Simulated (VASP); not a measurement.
**BW: single point with PBEsol**

Crystal: BW.

```
CELL_PARAMETERS angstrom
1.58091 -4.24112 0.00000
1.58091 4.24112 0.00000
0.00000 0.00000 3.09513
ATOMIC_POSITIONS crystal
W 0.14461 0.85539 0.25000
W 0.85539 0.14461 0.75000
B 0.43898 0.56102 0.25000
B 0.56102 0.43898 0.75000
```

The cell comes from a database or a generator and needn't be the stable form of this composition.

| Property | Result |
| --- | --- |
| Program | VASP 6.6.1 |
| Task | single point |
| Functional | PBEsol |
| Potentials or basis | VASP PAW PBE potentials, release 64 (W_sv, B) |
| Cutoff | 900 eV |
| k mesh | 14 × 14 × 13 |
| Occupations | methfessel-paxton, width 0.1 eV |
| Spin | no spin polarisation |
| Further INCAR settings | ADDGRID = False; ALGO = Normal; EDIFF = 1e-08; NBANDS = 25 |

```
Pressure               : -3.0 GPa
Largest force          : 0.029 eV/Å
Band gap on the k mesh : none (metal or under the smearing width)
```

Forces in eV/Å, atoms in the order of the input:
```
W    0.000 -0.023  0.000
W    0.000  0.023  0.000
B    0.000  0.029  0.000
B    0.000 -0.029  0.000
```

Stress tensor (GPa, compression positive):
```
-2.62  0.00  0.00
 0.00 -3.17  0.00
 0.00  0.00 -3.34
```

Levels at points of the mesh, in eV from the Fermi level:
```csv
k point,band 13,band 14,band 15,band 16,band 17,band 18,band 19,band 20,band 21,band 22
"(0.00, 0.00, 0.00)",-4.70,-4.54,-2.83,-1.30,-0.72,0.00,1.17,1.17,2.24,4.06
"(0.50, 0.00, 0.00)",-5.31,-4.38,-3.11,-2.44,-0.66,-0.06,1.39,1.48,2.40,3.62
"(0.50, 0.50, 0.00)",-4.74,-4.72,-3.64,-0.65,-0.21,0.83,0.91,2.06,2.12,3.47
```

It took 15 min on 1 thread of Intel(R) Xeon(R) Platinum 8488C (Sapphire Rapids), on a shared host, peak memory 0.85 GiB.

Caveat: the PAW data sets were made with another functional, which shifts forces and pressure a little. The run has no spin-orbit coupling, so splittings on W are missing.
